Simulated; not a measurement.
SCF log, LaCrAsO

System: LaCrAsO, a measured crystal structure (space group P4/nmm); the cell holds 8 atoms. Source: COD entry 4336803; it may be a high-temperature, high-pressure or metastable form.

All numbers below come from a development build ahead of 0.2.0, DFT, PBE, PAW, plane waves, scalar-relativistic.

Input:

```yaml
crystal:
  lattice:
    - [4.0412, 0.0, 0.0]
    - [0.0, 4.0412, 0.0]
    - [0.0, 0.0, 8.9863]
  atoms:
    - { symbol: La, position: [0.5, 0.0, 0.1365] }
    - { symbol: La, position: [0.0, 0.5, 0.8635] }
    - { symbol: Cr, position: [0.0, 0.0, 0.5], spin: 3.0, spin_axis: [0.0, 0.0, 3.0] }
    - { symbol: Cr, position: [0.5, 0.5, 0.5], spin: 3.0, spin_axis: [0.0, 0.0, 3.0] }
    - { symbol: As, position: [0.5, 0.0, 0.6625] }
    - { symbol: As, position: [0.0, 0.5, 0.3375] }
    - { symbol: O, position: [0.0, 0.0, 0.0] }
    - { symbol: O, position: [0.5, 0.5, 0.0] }
hamiltonian:
  xc: pbe
  pseudopotentials: { kind: paw }
  noncollinear_xc: multicollinear
basis:
  ecutwfc: 420
kpoints:
  mp_grid: { grid: [4, 4, 2] }
scf:
  occupations: { method: fermi_dirac, width: 0.1 }
  lower_state_search: "off"
  max_iter: 150
output:
  forces: true
  stress: true
  write_density: true
  write_potential: true
  elf: true
  volumetric_format: npy
magnetization:
  noncollinear: true
```

Launched as:
```sh
dft run input.yaml --threads 4 --pin off --max-ram 9216MiB --backend cpu --events-out ev --progress --plain --runs-dir out
```

What the program printed (shortened):

```
Pseudopotentials: kind: paw
Pseudopotential: La, paw, valence charge 11, recommended cutoff 420 eV (normal), La.paw
Pseudopotential: Cr, paw, valence charge 14, recommended cutoff 420 eV (normal), Cr.paw
Pseudopotential: As, paw, valence charge 15, recommended cutoff 420 eV (normal), As.paw
Pseudopotential: O, paw, valence charge 6, recommended cutoff 420 eV (normal), O.paw
Functional definition: PBE
Crystal: 8 atoms, lattice volume = 146.758 Å³
Basis set: ecut = 420 eV, 2887 PW (Γ), exchange–correlation on 60×60×128 points (8 copies of the dense FFT grid, shifted against one another)
Bands: 112, of which v1, the nominal top of the filled ones, is band 92 counted from 1 (91 counted from 0)
Symmetry: 16 space group operations + 16 with time reversal
Moments: of one size on atoms that these operations exchange, one fixing the others by the rotation that the starting moments gave each, and all in one plane where the starting moments lie in one or along one axis (crystal.symmetry.detect: false holds none)
k-points: 12 of 32
Non-local potential: La, projectors of the file, l = 0: 3, l = 1: 2, l = 2: 2, l = 3: 3
Non-local potential: Cr, projectors of the file, l = 0: 3, l = 1: 2, l = 2: 3, l = 3: 1
Non-local potential: As, projectors of the file, l = 0: 2, l = 1: 2, l = 2: 3, l = 3: 1
Non-local potential: O, projectors of the file, l = 0: 2, l = 1: 2, l = 2: 1
Initial density: superposition of atomic densities (chi_scale 0.1, normalization cell, long waves kept whole (reshape's long-wave potential 1.39 eV rms))
Starting moments: Σ|m| = 6 μB on 2 of 8 sites
Initial wavefunctions: pseudopotential atomic-orbital guess
Functional: x = pbe(κ = 0.804, μ = 0.2195149727645171), c = pbe(β = 0.06672455060314922)
SCF iter   1: F=—  HF=-30121.052666 eV  |F-HF|=—  |Δ(HF+E_count)|=         —  Δρ=2.08e-1  dr2=2.70e2  dr2_m=1.55e0  ethr=3.10e-3  |M|=4.25e0 ∫|m|=4.65e0 μB  |m|>n=0.0e0 m-floor=0.0e0 τ_xc=0.0e0  β_m=0.30  ⟨swp⟩=7.7  Hψ=5624  notcnv=0
preconditioner: auto → Kerker (q_TF=auto, 2.524 Å⁻¹)  [metal: Δε(μ)=0.043 eV  Ē_g=8.766 eV  σ=0.100 eV  W_gap=0.11  n_scr=38 (ndim 8)  ℏωp=22.1 eV  f_vac=0.000  D(μ)=8.43/eV (n_scr^D=84)]
spin=Noncollinear: Kerker preconditioning applied to the charge; magnetization (m_x, m_y, m_z) channels mix plain (no charge-response kernel on spin).
SCF iter   2: F=—  HF=-30116.766159 eV  |F-HF|=—  |Δ(HF+E_count)|=    4.29e0  Δρ=1.20e-1  dr2=2.11e1  dr2_m=2.37e0  ethr=3.10e-3  |M|=4.01e0 ∫|m|=4.31e0 μB  |m|>n=0.0e0 m-floor=0.0e0 τ_xc=0.0e0  β_m=0.30  ⟨swp⟩=5.4  Hψ=3823  notcnv=0  defer=2
SCF iter   3: F=—  HF=-30114.000983 eV  |F-HF|=—  |Δ(HF+E_count)|=    2.77e0  Δρ=4.26e-2  dr2=9.36e0  dr2_m=3.63e-1  ethr=3.10e-3  |M|=4.45e0 ∫|m|=4.89e0 μB  |m|>n=0.0e0 m-floor=0.0e0 τ_xc=0.0e0  β_m=1.00  ⟨swp⟩=4.0  Hψ=3032  notcnv=0  defer=29
SCF iter   4: F=—  HF=-30113.400002 eV  |F-HF|=—  |Δ(HF+E_count)|=   6.01e-1  Δρ=3.00e-2  dr2=9.40e0  dr2_m=3.69e-2  ethr=3.10e-3  |M|=4.51e0 ∫|m|=5.17e0 μB  |m|>n=0.0e0 m-floor=0.0e0 τ_xc=0.0e0  β_m=1.00  ⟨swp⟩=2.9  Hψ=2958  notcnv=0  defer=43
SCF iter   5: F=—  HF=-30112.518453 eV  |F-HF|=—  |Δ(HF+E_count)|=   8.82e-1  Δρ=2.56e-2  dr2=3.66e0  dr2_m=1.87e-2  ethr=3.10e-3  |M|=4.64e0 ∫|m|=5.31e0 μB  |m|>n=0.0e0 m-floor=0.0e0 τ_xc=0.0e0  β_m=1.00  ⟨swp⟩=4.6  Hψ=2168  notcnv=0  defer=43
SCF iter   6: F=—  HF=-30112.294780 eV  |F-HF|=—  |Δ(HF+E_count)|=   2.24e-1  Δρ=1.86e-2  dr2=2.00e0  dr2_m=4.84e-3  ethr=3.10e-3  |M|=4.70e0 ∫|m|=5.37e0 μB  |m|>n=0.0e0 m-floor=0.0e0 τ_xc=0.0e0  β_m=1.00  ⟨swp⟩=3.8  Hψ=1721  notcnv=0  defer=22
SCF iter   7: F=—  HF=-30112.059331 eV  |F-HF|=—  |Δ(HF+E_count)|=   2.35e-1  Δρ=6.53e-3  dr2=5.11e-1  dr2_m=5.70e-4  ethr=2.18e-3  |M|=4.72e0 ∫|m|=5.35e0 μB  |m|>n=0.0e0 m-floor=0.0e0 τ_xc=0.0e0  β_m=0.30  ⟨swp⟩=4.8  Hψ=1973  notcnv=0  defer=23
Mixer restart at iter 7: flushing history
spin-set hold released at iteration 7 (site moments contracting): the magnetisation degrees of freedom join the quasi-Newton model from the next iteration; the mixer history was flushed
SCF iter   8: F=—  HF=-30112.038792 eV  |F-HF|=—  |Δ(HF+E_count)|=   2.05e-2  Δρ=5.31e-3  dr2=3.85e-1  dr2_m=7.31e-4  ethr=5.55e-4  |M|=4.71e0 ∫|m|=5.34e0 μB  |m|>n=0.0e0 m-floor=0.0e0 τ_xc=0.0e0  β_m=0.54  ⟨swp⟩=2.9  Hψ=1521  notcnv=0  defer=13
SCF iter   9: F=—  HF=-30111.993199 eV  |F-HF|=—  |Δ(HF+E_count)|=   4.56e-2  Δρ=6.53e-3  dr2=2.95e-1  dr2_m=9.29e-4  ethr=4.18e-4  |M|=4.71e0 ∫|m|=5.36e0 μB  |m|>n=0.0e0 m-floor=0.0e0 τ_xc=0.0e0  β_m=0.52  ⟨swp⟩=4.1  Hψ=1925  notcnv=0  defer=13
SCF iter  10: F=—  HF=-30111.955962 eV  |F-HF|=—  |Δ(HF+E_count)|=   3.72e-2  Δρ=2.47e-3  dr2=3.53e-2  dr2_m=2.64e-4  ethr=3.20e-4  |M|=4.68e0 ∫|m|=5.31e0 μB  |m|>n=0.0e0 m-floor=0.0e0 τ_xc=0.0e0  β_m=0.57  ⟨swp⟩=6.1  Hψ=2371  notcnv=0  defer=7
SCF iter  11: F=—  HF=-30111.950050 eV  |F-HF|=—  |Δ(HF+E_count)|=   5.91e-3  Δρ=1.55e-3  dr2=1.21e-2  dr2_m=3.05e-4  ethr=3.83e-5  |M|=4.68e0 ∫|m|=5.31e0 μB  |m|>n=0.0e0 m-floor=0.0e0 τ_xc=0.0e0  β_m=0.63  ⟨swp⟩=4.0  Hψ=2108  notcnv=0
SCF iter  12: F=—  HF=-30111.948802 eV  |F-HF|=—  |Δ(HF+E_count)|=   1.25e-3  Δρ=6.50e-4  dr2=3.87e-4  dr2_m=1.42e-4  ethr=1.32e-5  |M|=4.68e0 ∫|m|=5.31e0 μB  |m|>n=0.0e0 m-floor=0.0e0 τ_xc=0.0e0  β_m=0.81  ⟨swp⟩=2.2  Hψ=2004  notcnv=0
SCF iter  13: F=—  HF=-30111.948843 eV  |F-HF|=—  |Δ(HF+E_count)|=   4.10e-5  Δρ=3.20e-4  dr2=1.09e-4  dr2_m=3.45e-5  ethr=4.21e-7  |M|=4.69e0 ∫|m|=5.32e0 μB  |m|>n=0.0e0 m-floor=0.0e0 τ_xc=0.0e0  β_m=0.91  ⟨swp⟩=2.0  Hψ=1938  notcnv=0
SCF iter  14: F=—  HF=-30111.948857 eV  |F-HF|=—  |Δ(HF+E_count)|=   1.42e-5  Δρ=8.64e-5  dr2=5.37e-6  dr2_m=2.51e-6  ethr=1.18e-7  |M|=4.69e0 ∫|m|=5.32e0 μB  |m|>n=0.0e0 m-floor=0.0e0 τ_xc=0.0e0  β_m=0.79  ⟨swp⟩=2.0  Hψ=2356  notcnv=0
SCF iter  15: F=—  HF=-30111.949043 eV  |F-HF|=—  |Δ(HF+E_count)|=   1.86e-4  Δρ=4.06e-5  dr2=2.01e-6  dr2_m=5.54e-7  ethr=5.84e-9  |M|=4.70e0 ∫|m|=5.32e0 μB  |m|>n=0.0e0 m-floor=0.0e0 τ_xc=0.0e0  β_m=0.89  ⟨swp⟩=2.0  Hψ=2374  notcnv=0
SCF iter  16: F=-30111.949044 eV  HF=-30111.949044 eV  |F-HF|=3.64e-11  |Δ(HF+E_count)|=   3.53e-7  Δρ=7.48e-6  dr2=6.79e-8  dr2_m=1.88e-8  ethr=1.09e-10  |M|=4.70e0 ∫|m|=5.33e0 μB  |m|>n=0.0e0 m-floor=0.0e0 τ_xc=0.0e0  ⟨swp⟩=17.8  Hψ=12676  notcnv=0
SCF 1 converged in 16 iterations: F = -30111.949044 eV  dr2 = 6.79e-8
  greatest PAW one-centre occupation: 1.000 electrons in one spin orbital (limit 2), on the Cr atom at site 3 (counted from 0), in its partial waves of l = 0
SCF converged after 16 iterations
Stability not checked: this state was not tested for a lower state beside it, because this non-collinear magnet's GGA is evaluated by the locally collinear projection, under which the energy is not smooth in the magnetisation (locally_collinear_gga; see scf.lower_state_search)
Magnetization: |M| = 4.6970 μB,  M = (+0.0000, +0.0000, +4.6970) μB
Absolute magnetization: 5.3244 μB (∫|m|, with the PAW one-centre terms)
Moment direction: held on its axis by an average over the rotations of spin about it
  site 0: m = (+0.0000, +0.0000, -0.0028) μB, |m| = 0.0028 μB  (R = 0.98 Å)
  site 1: m = (+0.0000, +0.0000, -0.0028) μB, |m| = 0.0028 μB  (R = 0.98 Å)
  site 2: m = (+0.0000, +0.0000, +2.1977) μB, |m| = 2.1977 μB  (R = 1.03 Å)
  site 3: m = (+0.0000, +0.0000, +2.1977) μB, |m| = 2.1977 μB  (R = 1.03 Å)
  site 4: m = (+0.0000, +0.0000, -0.0845) μB, |m| = 0.0845 μB  (R = 1.03 Å)
  site 5: m = (+0.0000, +0.0000, -0.0845) μB, |m| = 0.0845 μB  (R = 1.03 Å)
  site 6: m = (+0.0000, +0.0000, +0.0000) μB, |m| = 0.0000 μB  (R = 0.98 Å)
  site 7: m = (+0.0000, +0.0000, +0.0000) μB, |m| = 0.0000 μB  (R = 0.98 Å)
Free energy (F): -30111.949044 eV
Harris-Foulkes:  -30111.949044 eV  (|F-HF|=3.64e-11)
Internal energy: -30111.828862 eV  (E = F + TS)
E sigma→0 (E₀):  -30111.888953 eV
Entropy (-TS):   -0.120181 eV (-15.023 meV/atom)
Fermi energy:    12.495511 eV
--- Per-component energies (eV) ---
  E_band       = -886.641923
  E_kinetic    = 1631.345192
  E_local      = -9417.537238  (includes V_loc(G=0)·N_el)
  E_nonlocal   = -887.731563
  E_hartree    = 4505.777624
  E_xc         = -865.604102
  E_vxc        = -1000.333676  (∫ρ·V_xc dr)
  E_paw        = -17216.865131  (= ΣΔE_a)
  E_vpaw       = -223.943709  (= ΣTr[D̂ρ^β])
  E_aug_tail   = 0.005515  (compensation charges beyond the density's cutoff)
  E_ewald      = -7861.219160
  E_smearing   = -0.120181  (= −TS)
  E_closure    = 0.000000  (closes the sum)
  Σ components = -30111.949044   (vs F -30111.949044, Δ=0.00e0)
--- Forces (eV/Å), atoms counted from 1 ---
  atom   1  La     0.00000000     0.00000000     0.12562461
  atom   2  La     0.00000000     0.00000000    -0.12562461
  atom   3  Cr     0.00000000     0.00000000    -0.00000000
  atom   4  Cr     0.00000000     0.00000000     0.00000000
  atom   5  As     0.00000000     0.00000000    -0.78277025
  atom   6  As     0.00000000     0.00000000     0.78277025
  atom   7  O      0.00000000     0.00000000    -0.00000000
  atom   8  O      0.00000000     0.00000000     0.00000000
  max |Σ_I F_I| component: 2.78e-17 eV/Å
--- Stress (GPa, compression-positive) ---
        1.785603      -0.000000      -0.000000
       -0.000000       1.785603       0.000000
       -0.000000       0.000000      -0.795930
  P = ⅓ Tr σ = 0.9251 GPa (9.251 kbar)
--- Band table (eV; the first three rows and the last of 12) ---
k-point 0: bands = ["-59.9422", "-59.9118", "-57.5799", "-57.5470", "-31.4402", "-31.4075", "-31.3067", "-31.3067", "-31.1671", "-31.1671", "-29.0800", "-29.0800", "-28.9315", "-28.9269", "-28.9269", "-28.8944", "-22.8433", "-22.8396", "-22.8368", "-22.8368", "-22.8354", "-22.8354", "-22.8350", "-22.8345", "-22.8252", "-22.8250", "-22.8236", "-22.8222", "-22.8222", "-22.8213", "-22.8213", "-22.8210", "-22.8111", "-22.8110", "-22.8094", "-22.8089", "-19.8300", "-19.8253", "-19.6016", "-19.5969", "-7.1113", "-7.1085", "-5.8190", "-5.8187", "-3.7205", "-3.7205", "-3.7172", [...]
k-point 1: bands = ["-59.9422", "-59.9118", "-57.5799", "-57.5470", "-31.4402", "-31.4075", "-31.3067", "-31.3067", "-31.1671", "-31.1671", "-29.0800", "-29.0800", "-28.9315", "-28.9269", "-28.9269", "-28.8944", "-22.8433", "-22.8396", "-22.8368", "-22.8368", "-22.8354", "-22.8354", "-22.8350", "-22.8345", "-22.8252", "-22.8250", "-22.8237", "-22.8222", "-22.8222", "-22.8213", "-22.8213", "-22.8210", "-22.8111", "-22.8110", "-22.8094", "-22.8089", "-19.8299", "-19.8252", "-19.6017", "-19.5970", "-7.1105", "-7.1077", "-5.8189", "-5.8187", "-3.7206", "-3.7206", "-3.7173", [...]
k-point 2: bands = ["-59.9377", "-59.9162", "-57.5750", "-57.5518", "-31.4352", "-31.4121", "-31.2878", "-31.2863", "-31.1891", "-31.1877", "-29.0594", "-29.0577", "-28.9511", "-28.9495", "-28.9258", "-28.8995", "-22.8426", "-22.8401", "-22.8374", "-22.8367", "-22.8364", "-22.8358", "-22.8349", "-22.8345", "-22.8250", "-22.8248", "-22.8234", "-22.8230", "-22.8221", "-22.8218", "-22.8215", "-22.8209", "-22.8109", "-22.8108", "-22.8094", "-22.8090", "-19.7716", "-19.7669", "-19.6087", "-19.6040", "-7.1941", "-7.1920", "-6.5073", "-6.5067", "-3.6237", "-3.6205", "-3.4627", [...]
k-point 11: bands = ["-59.9268", "-59.9268", "-57.5632", "-57.5632", "-31.4231", "-31.4231", "-31.3259", "-31.3259", "-31.1531", "-31.1531", "-29.1009", "-29.1009", "-28.9119", "-28.9119", "-28.9118", "-28.9118", "-22.8402", "-22.8402", "-22.8393", "-22.8393", "-22.8368", "-22.8368", "-22.8351", "-22.8351", "-22.8244", "-22.8244", "-22.8242", "-22.8242", "-22.8223", "-22.8223", "-22.8209", "-22.8209", "-22.8103", "-22.8103", "-22.8096", "-22.8096", "-19.6117", "-19.6117", "-19.6070", "-19.6070", "-7.5108", "-7.5108", "-7.5100", "-7.5100", "-3.6323", "-3.6323", "-3.6294", [...]
```

A semilocal functional without U tends to delocalise d and f electrons, and can give a metal where the real compound is an insulator. The mesh is too coarse to rank close states of a metal with certainty: differences of some tens of meV/atom may change, at times in sign.

The run took 15 s on 4 threads of Intel(R) Xeon(R) Gold 6455B (Sapphire Rapids), on a shared host, peak memory 1.3 GiB.
